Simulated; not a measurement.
EuCoGe3:

```
Eu Ge Co
1.0
    -2.14432    2.14432    4.92927
     2.14432   -2.14432    4.92927
     2.14432    2.14432   -4.92927
Eu Ge Co
1 3 1
Direct
  0.99713 0.99713 0.00000
  0.25062 0.75062 0.50000
  0.75062 0.25062 0.50000
  0.42741 0.42741 0.00000
  0.65732 0.65732 0.00000
```

The cell is a database's computed one.

- Program: an electronic-structure code
- Task: single point
- Functional: PBE
- Potentials or basis: built-in PAW
- Cutoff: 420 eV (not typed: the program's choice for these potentials)
- k mesh: 9 × 9 × 9
- Occupations: fermi-dirac, width 0.05 eV
- Spin: collinear spin, ferromagnetic start
- Starting moments: [7.0, 0.0, 0.0, 0.0, 2.0] μB

On this cell: pressure 1.8 GPa; largest force 0.043 eV/Å; net moment 6.66 μB per cell; site moments Eu +6.63; Ge -0.01; Co -0.08 μB; band gap on the k mesh none (metal or under the smearing width).

The same run follows on a disturbed copy (atoms moved at random, drawn with an rms of 0.05 Å):

```xyz
5
Lattice="-2.1443 2.1443 4.9293 2.1443 -2.1443 4.9293 2.1443 2.1443 -4.9293" Properties=species:S:1:pos:R:3 pbc="T T T"
Eu   -0.0290   -0.0129    9.8362
Ge    2.1054   -0.0253    2.5120
Ge   -0.0479    2.1629    2.4859
Ge   -0.0094   -0.0157    4.2334
Co    0.0105    0.0000    6.4356
```

Question: What does the disturbed cell give?

Answer: The energy (extrapolated to zero smearing) moves by +10.6 meV/atom; pressure 1.9 GPa; largest force 1.085 eV/Å; net moment 6.67 μB per cell; site moments Eu +6.62; Ge -0.01; Co -0.07 μB; band gap on the k mesh none (metal or under the smearing width).

Forces on the atoms (eV/Å):
```
Eu   0.082 -0.003  0.029
Ge   0.033  0.285 -0.293
Ge   0.494 -0.134 -0.117
Ge  -0.093  0.049 -0.552
Co  -0.516 -0.197  0.933
```

Stress tensor (GPa, compression positive):
```
 1.42 -0.01  0.73
-0.01  1.09  0.23
 0.73  0.23  3.30
```

Caveats: spin-orbit coupling is left out, which moves the levels of the heavy elements; without U or exact exchange the f levels are misplaced, which can close gaps and shift moments and volumes.

Timing: of two timed runs behind this (PBE single point; inputs of 5 atoms), the shorter took 91 s of wall time and the longer 7.3 min, on 2 threads of Arm Neoverse V1. Launch command: `dft run input.yaml --threads 2 --pin off --max-ram 5120MiB --backend cpu --events-out ev --progress --plain --runs-dir out`. The hosts were shared, so the times are rough. The program was a development build.
